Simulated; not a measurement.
**CO2: a single-point run**

The task is a single-point run on CO2. The structure is shown as the input types it.

Program: an electronic-structure code. Level of theory: density functional or hybrid calculation with the settings of its input, plane waves (as first typed). These are calculated values, not measurements.

**1. The starting structure**

Symmetry: I-42d, No. 122, tetragonal system. The conventional cell has a = 3.910 Å, b = 3.910 Å, c = 5.935 Å, α = 90.00°, β = 90.00°, γ = 90.00°. C (site symmetry -4) is surrounded by 4 O at 1.39 Å. O (site symmetry 2) is surrounded by 2 C at 1.39 Å.

Coordinates:

```cif
data_structure
_symmetry_space_group_name_H-M 'I-42d'
_symmetry_Int_Tables_number 122
_cell_length_a 3.9096
_cell_length_b 3.9096
_cell_length_c 5.9347
_cell_angle_alpha 90.000
_cell_angle_beta 90.000
_cell_angle_gamma 90.000
_cell_volume 90.71
loop_
_atom_site_label
_atom_site_type_symbol
_atom_site_symmetry_multiplicity
_atom_site_Wyckoff_symbol
_atom_site_fract_x
_atom_site_fract_y
_atom_site_fract_z
_atom_site_occupancy
C1 C 4 a 0.00000 0.00000 0.00000 1
O1 O 8 d 0.16735 0.25000 0.12500 1
```

**2. The calculation**

File input.yaml:

```yaml
crystal:
  lattice:
    - [-1.9548127153, 1.9548127153, 2.9673315043]
    - [1.9548127153, -1.9548127153, 2.9673315043]
    - [1.9548127153, 1.9548127153, -2.9673315043]
  atoms:
    - { symbol: C, position: [0.0, 0.0, 0.0] }
    - { symbol: C, position: [0.75, 0.25, 0.5] }
    - { symbol: O, position: [0.375, 0.2923507872, 0.4173507872] }
    - { symbol: O, position: [0.7076492128, 0.125, 0.0826492128] }
    - { symbol: O, position: [0.875, 0.9576492128, 0.5826492128] }
    - { symbol: O, position: [0.0423507872, 0.625, 0.9173507872] }
kpoints:
  mp_grid: { grid: [6, 6, 6] }
hamiltonian:
  xc: pbesol
scf:
  occupations: { method: fixed }
  n_extra_bands: 5
  max_iter: 97
output:
  forces: true
  stress: true
  eigenvalues: true
basis:
  ecutrho_ratio: 2
```

Command:

```console
> dft run input.yaml --threads 4 --pin off --max-ram 4608MiB --backend cpu --events-out ev --progress --plain --runs-dir out
```

What happens when this is run?

The program finished normally, with warnings (cutoff below recommended). Its log warns: «basis.ecutrho_ratio = 2 (ecutrho = 840 eV) is below the records' recommended 1680 eV»

The suspect setting: basis.ecutrho_ratio is 2. The density cutoff must be at least four times the energy cutoff of the waves.

To check: delete basis.ecutrho_ratio (the default then holds).

Run times: of two timed runs behind this (inputs of 6 atoms), the shorter took 1.4 s of wall time and the longer 1.5 s, on 4 threads of Arm Neoverse N1. For example: PBEsol single point, 1.5 s. The hosts were shared, and the program was a development build.
